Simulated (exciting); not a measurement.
Input of an exciting sodium run:

The input input.xml:

```xml
<input>
  <title>BeSe</title>
  <structure speciespath="./" tshift="false">
    <crystal scale="1">
      <basevect>0.000000000000 4.790455725926 4.790455725926</basevect>
      <basevect>4.790455725926 0.000000000000 4.790455725926</basevect>
      <basevect>4.790455725926 4.790455725926 0.000000000000</basevect>
    </crystal>
    <species speciesfile="Se.xml" rmt="2">
      <atom coord="0.250000000000 0.250000000000 0.250000000000"/>
    </species>
    <species speciesfile="Be.xml" rmt="1.45">
      <atom coord="0.000000000000 0.000000000000 0.000000000000"/>
    </species>
  </structure>
  <groundstate do="fromscratch" ngridk="9 9 9" rgkmax="7" gmaxvr="14" lmaxapw="10" lmaxmat="10" lmaxvr="8" xctype="GGA_PBE" stype="Gaussian" swidth="0.00073499" nempty="10" ValenceRelativity="iora*" epsengy="1e-05" epspot="1e-05" maxscl="60" tforce="true" outputlevel="normal"/>
  <properties>
    <chargedensityplot>
      <plot3d>
        <box grid="18 18 18">
          <origin coord="0 0 0"/>
          <point coord="1 0 0"/>
          <point coord="0 1 0"/>
          <point coord="0 0 1"/>
        </box>
      </plot3d>
    </chargedensityplot>
    <elfplot>
      <plot3d>
        <box grid="18 18 18">
          <origin coord="0 0 0"/>
          <point coord="1 0 0"/>
          <point coord="0 1 0"/>
          <point coord="0 0 1"/>
        </box>
      </plot3d>
    </elfplot>
    <exccplot>
      <plot3d>
        <box grid="18 18 18">
          <origin coord="0 0 0"/>
          <point coord="1 0 0"/>
          <point coord="0 1 0"/>
          <point coord="0 0 1"/>
        </box>
      </plot3d>
    </exccplot>
  </properties>
</input>
```

Potentials or basis: all-electron LAPW+lo, shipped species files, valence relativity iora*.

Launch:

```console
$ OMP_NUM_THREADS=1 exciting_smp
```

Q: Predict the band gap on the k mesh.

A: 2.63 eV, indirect (least direct gap 4.70 eV).

Caveat: an odd mesh through Γ misses points on the zone boundary, where band edges often lie.

Timing: the PBE single point behind this (2 atoms in its input) took 4.1 min of wall time on one thread of Arm Neoverse V2. The host was shared with other jobs.
